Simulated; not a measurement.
**LiNbO$_{3}$, a database entry at a rescaled volume**

```
Li Nb O
1.0
     2.59184    1.49640    4.75932
    -2.59184    1.49640    4.75932
     0.00000   -2.99280    4.75932
Li Nb O
2 2 6
Direct
  0.37900 0.37900 0.37900
  0.62100 0.62100 0.62100
  0.14570 0.14570 0.14570
  0.85430 0.85430 0.85430
  0.54600 0.94300 0.22500
  0.22500 0.54600 0.94300
  0.94300 0.22500 0.54600
  0.45400 0.05700 0.77500
  0.77500 0.45400 0.05700
  0.05700 0.77500 0.45400
```

The numbers come from plane-wave PAW DFT: r2SCAN, no spin polarisation, 500 eV, 6×6×6 Γ-centred k points, gaussian occupations (width 0.0282 eV). Nothing was relaxed.

(1) What is the character of the valence top and the conduction bottom?

(2) What does the stress say?

(3) Describe some of the short contacts.

(4) Which element gives electrons and which takes them?

(5) What is the band gap?

Origin: a database entry at a rescaled volume.

Answers

(1) Within 0.7 eV of the edges, the states project mainly on O p (95 %) below the gap and on Nb d (74 %) and O p (21 %) above it.

(2) The pressure is 5.5 GPa (compression positive), so with the atoms held at these fractions the cell would first expand; the forces are large, so a full relaxation may end otherwise. The principal stresses 4.6, 4.6, 7.2 GPa differ, so its shape would change too.

(3) Nb–O at 1.91 Å: least valence density 1.07 e/Å³ and ELF 0.30 there. Li–O at 1.99 Å: least valence density 0.16 e/Å³ and ELF 0.03 there, a closed-shell (ionic or weak) contact. Both are smooth PAW fields, read partly inside the augmentation spheres.

(4) Bader charges in e: Li +0.92, Nb +2.83, O -1.25. In the mean Nb gives up most and O takes most.

(5) The gap is 4.24 eV, indirect (the least direct gap found is 4.36 eV).

Cost: the run behind this (10 atoms in its input) took 98 s on one thread (processor not recorded). The program was a development build.
